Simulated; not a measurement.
How much do the gradients of LiVO3 depend on the method?

Cell: a computed structure from the Materials Project (it need not be an observed phase), atoms as given.

```
Li V O
1.0
     5.59126   -4.94494    0.00000
     5.59126    4.94494    0.00000
    -2.84706    0.00000    4.92504
Li V O
4 4 12
Direct
  0.69132 0.32630 0.75892
  0.32630 0.69132 0.25892
  0.32454 0.69488 0.75969
  0.69488 0.32454 0.25969
  0.12221 0.31013 0.71725
  0.89626 0.70870 0.29546
  0.70870 0.89626 0.79546
  0.31013 0.12221 0.21725
  0.64466 0.12708 0.88846
  0.89131 0.37441 0.63248
  0.37441 0.89131 0.13248
  0.74817 0.51599 0.13064
  0.86081 0.84637 0.08769
  0.51599 0.74817 0.63064
  0.12708 0.64466 0.38846
  0.50272 0.27052 0.38617
  0.16622 0.16341 0.41825
  0.27052 0.50272 0.88617
  0.84637 0.86081 0.58769
  0.16341 0.16622 0.91825
```

Atom numbers follow the list; atoms alike are taken as one site, whose name carries the number of the first.

First run. The numbers come from a DFT calculation (PBE, plane waves and PAW, scalar-relativistic, 420 eV cutoff, Γ-centred 4×4×5 k-points, Fermi–Dirac smearing 0.02 eV).

```json
{"site": "Li1", "atom": "1", "V_zz (10²¹ V/m²)": "0.18", "η": "0.52"}
{"site": "Li3", "atom": "3", "V_zz (10²¹ V/m²)": "0.19", "η": "0.47"}
{"site": "V5", "atom": "5", "V_zz (10²¹ V/m²)": "-3.67", "η": "0.95"}
{"site": "V6", "atom": "6", "V_zz (10²¹ V/m²)": "-3.66", "η": "0.93"}
{"site": "O9", "atom": "9", "V_zz (10²¹ V/m²)": "-2.50", "η": "0.06"}
{"site": "O10", "atom": "10", "V_zz (10²¹ V/m²)": "-2.51", "η": "0.06"}
{"site": "O12", "atom": "12", "V_zz (10²¹ V/m²)": "-2.62", "η": "0.18"}
{"site": "O13", "atom": "13", "V_zz (10²¹ V/m²)": "3.88", "η": "0.41"}
{"site": "O16", "atom": "16", "V_zz (10²¹ V/m²)": "-2.63", "η": "0.18"}
{"site": "O17", "atom": "17", "V_zz (10²¹ V/m²)": "3.88", "η": "0.39"}
```

Second run. The same atoms and settings, except that the functional is r2SCAN and the cutoff is 500 eV.

Q: What does the second run give?

A: 

```json
{"site": "Li1", "atom": "1", "V_zz": "0.18", "η": "0.53", "change of V_zz": "0.00"}
{"site": "Li3", "atom": "3", "V_zz": "0.18", "η": "0.48", "change of V_zz": "-0.01"}
{"site": "V5", "atom": "5", "V_zz": "-3.45", "η": "0.91", "change of V_zz": "+0.22"}
{"site": "V6", "atom": "6", "V_zz": "-3.44", "η": "0.89", "change of V_zz": "+0.22"}
{"site": "O9", "atom": "9", "V_zz": "-2.56", "η": "0.12", "change of V_zz": "-0.06"}
{"site": "O10", "atom": "10", "V_zz": "-2.57", "η": "0.11", "change of V_zz": "-0.06"}
{"site": "O12", "atom": "12", "V_zz": "-2.74", "η": "0.03", "change of V_zz": "-0.12"}
{"site": "O13", "atom": "13", "V_zz": "4.09", "η": "0.40", "change of V_zz": "+0.21"}
{"site": "O16", "atom": "16", "V_zz": "-2.75", "η": "0.00", "change of V_zz": "-0.12"}
{"site": "O17", "atom": "17", "V_zz": "4.09", "η": "0.38", "change of V_zz": "+0.21"}
```

The largest change of V_zz is on V6, from -3.66 to -3.44. In per cent, |V_zz| changes by -6 on V, +3 to +5 on O (all sites that start above 0.5). Where |V_zz| stays above 0.1, η moves most on O16, from 0.18 to 0.00.

With these PAW files V_zz is typically within 2 to 3 % of all-electron values, but misses above 10 % occur on Li.
For the second run: The largest force is 0.6 eV/Å, so the atoms aren't at the calculated equilibrium and relaxing them would move these values.

Timing: of two timed runs behind this (inputs of 20 atoms), the shorter needed 2 min of wall time and the longer 4.3 min, on one thread of Arm Neoverse V1. Launch command: `dft run input.yaml --threads 1 --pin off --max-ram 2560MiB --backend cpu --events-out ev --progress --plain --runs-dir out`. The hosts were shared, and the program was a development build.
